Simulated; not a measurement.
# NaGdSe2: the effect of functional

NaGdSe2:

```
CELL_PARAMETERS angstrom
2.09916 1.21195 6.95812
-2.09916 1.21195 6.95812
0.00000 -2.42391 6.95812
ATOMIC_POSITIONS crystal
Gd 0.00000 0.00000 0.00000
Se 0.25547 0.25547 0.25547
Se 0.74453 0.74453 0.74453
Na 0.50000 0.50000 0.50000
```

The cell comes from a database or a generator and needn't be the stable form of this composition.

The cell isn't the ideal one: volume scaled by 1.02.

Alike in all runs:

```yaml
Program: an electronic-structure code
Task: single point
Potentials_or_basis: built-in PAW
k_mesh: 8 × 8 × 8
Occupations: fermi-dirac, width 0.05 eV
Spin: collinear spin, ferromagnetic start
Starting_moments: "[7.0, 0.0, 0.0, 0.0] μB"
```

| functional | cutoff | gap on the mesh (eV) | pressure (GPa) | largest force (eV/Å) |
| --- | --- | --- | --- | --- |
| LDA | 420 eV (not typed: the program's choice for these potentials) | ? | ? | ? |
| PBEsol | 420 eV (not typed: the program's choice for these potentials) | 1.23 | -2.4 | 0.30 |
| r2SCAN | 500 eV (not typed: the program's choice for these potentials) | 1.96 | -0.9 | 0.12 |

**Question.** What does the run with functional LDA give?

**Answer.** gap on the mesh 1.09 eV; pressure -4.1 GPa; largest force 0.39 eV/Å.

Caveats: spin-orbit coupling is left out, which moves the levels of the heavy elements; a cell with one magnetic atom can't hold antiferromagnetic order, which such compounds often take; without U or exact exchange the f levels are misplaced, which can shift volumes; the PAW data sets come from PBE, with cores solved anew for the run's functional, which leaves a small shift of forces and pressure; the magnetic or orbital state may not be the lowest (some runs).

A k mesh can miss the band edges.

Runs at the PBE level aren't shown here.

Wall times with 4 atoms in the input: PBEsol single point, 38 s; LDA single point, 53 s; r2SCAN single point, 1.8 min. They ran on 2 threads of Intel Xeon at 2.5 GHz (Skylake/Cascade Lake). Launch command: `dft run input.yaml --threads 2 --pin off --max-ram 5632MiB --backend cpu --events-out ev --progress --plain --runs-dir out`. The times give a sense of scale, and aren't a controlled comparison. The hosts were shared with other jobs. The program was a development build.
